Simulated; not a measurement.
Input of a run:

input.yaml

```yaml
crystal:
  lattice:
    - [3.9935904432, 0.0, 0.0]
    - [-1.9967952216, 3.4585507761, 0.0]
    - [0.0, 0.0, 6.58610919]
  atoms:
    - { symbol: As, position: [0.6666666667, 0.3333333333, 0.8740159] }
    - { symbol: As, position: [0.3333333333, 0.6666666667, 0.3740159] }
    - { symbol: Ga, position: [0.6666666667, 0.3333333333, 0.4999841] }
    - { symbol: Ga, position: [0.3333333333, 0.6666666667, 0.9999841] }
kpoints:
  mp_grid: { grid: [8, 8, 4] }
  band_path:
    path:
      - [0.0, 0.0, 0.0]
      - [0.5, 0.0, 0.0]
      - [0.3333333333, 0.3333333333, 0.0]
      - [0.0, 0.0, 0.0]
      - [0.0, 0.0, 0.5]
      - [0.5, 0.0, 0.5]
      - [0.3333333333, 0.3333333333, 0.5]
      - [0.0, 0.0, 0.5]
    npoints: 10
scf:
  occupations: { method: fermi_dirac, width: 0.05 }
hamiltonian:
  xc: lda
  pseudopotentials: { kind: all_electron, lapw: { basis_error: 0.002 } }
output:
  forces: true
  stress: true
  eigenvalues: true
```

Potentials or basis: all-electron LAPW, scalar-relativistic.

Launch:

```bash
$ dft run input.yaml --threads 2 --pin off --max-ram 8192MiB --backend cpu --events-out ev --progress --plain --runs-dir out
```

What does it give for the band gap on the k mesh?

0.24 eV, direct.

Estimate the pressure.

-2.3 GPa.

Stress tensor (GPa, compression positive):
```
-2.30  0.00  0.00
 0.00 -2.30  0.00
 0.00  0.00 -2.39
```

Expect the measured gap to be larger: semilocal functionals such as LDA lack the derivative discontinuity.

Timing: a run of the LDA band structure behind this (4 atoms in its input) needed 77 s of wall time on 2 threads of Intel Xeon at 2.5 GHz (Skylake/Cascade Lake), with a peak memory of 0.51 GiB. The host was shared, and the program was a development build.
